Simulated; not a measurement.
Starting structure of a cell relaxation (symmetry kept):

```cif
data_structure
_symmetry_space_group_name_H-M 'P3m1'
_symmetry_Int_Tables_number 156
_cell_length_a 4.2694
_cell_length_b 4.2694
_cell_length_c 6.9166
_cell_angle_alpha 90.000
_cell_angle_beta 90.000
_cell_angle_gamma 120.000
_cell_volume 109.18
loop_
_atom_site_label
_atom_site_type_symbol
_atom_site_symmetry_multiplicity
_atom_site_Wyckoff_symbol
_atom_site_fract_x
_atom_site_fract_y
_atom_site_fract_z
_atom_site_occupancy
Mn1 Mn 1 a 0.00000 0.00000 0.99627 1
Cd1 Cd 1 b 0.33333 0.66667 0.50280 1
Se1 Se 1 b 0.33333 0.66667 0.88750 1
Se2 Se 1 a 0.00000 0.00000 0.36343 1
```

Method: DFT PBE, scalar-relativistic, plane waves, PAW.

Settings: cutoff 420 eV, Γ-centred mesh 9×9×6 on the computed 4-atom cell, Gaussian smearing of 0.01 eV; collinear spin from starting moments 4.67 0 0 0 μB.

Question: What does it relax to?

Answer: The volume goes up by 0.40 Å³/atom to 27.70 Å³/atom, and the energy falls by 1.3 meV/atom. The cell ends with a moment of 5.00 μB (only this magnetic start was tried). Final structure:
```
Mn Cd Se
1.0
     4.29036    0.00000    0.00000
    -2.14518    3.71556    0.00000
     0.00000    0.00000    6.94960
Mn Cd Se
1 1 2
Direct
  0.66667 0.33333 0.99598
  0.00000 0.00000 0.50337
  0.00000 0.00000 0.88924
  0.66667 0.33333 0.36141
```

Course of the relaxation (steps run on the plane waves of an earlier cell, and the basis is chosen afresh near the end, so energy and pressure can step there; trial steps that raised the energy were taken back; energies are free energies):

```json
{"step": "1", "E − E_final (meV/atom)": "1.3", "largest force component (eV/Å)": "0.128", "P (GPa)": "0.73", "V (Å³/atom)": "27.30"}
{"step": "2", "E − E_final (meV/atom)": "0.4", "largest force component (eV/Å)": "0.082", "P (GPa)": "-0.23", "V (Å³/atom)": "27.81"}
{"step": "3", "E − E_final (meV/atom)": "0.1", "largest force component (eV/Å)": "0.005", "P (GPa)": "-0.02", "V (Å³/atom)": "27.70"}
{"step": "4", "E − E_final (meV/atom)": "0.0", "largest force component (eV/Å)": "0.005", "P (GPa)": "-0.02", "V (Å³/atom)": "27.70"}
```

 The cell holds one magnetic atom, so it can only be ferromagnetic; an antiferromagnetic order may lie lower.

Cost: the PBE cell relaxation behind this (4 atoms in its input) took 2.3 min of wall time on one thread (processor not recorded). The program was a development build.
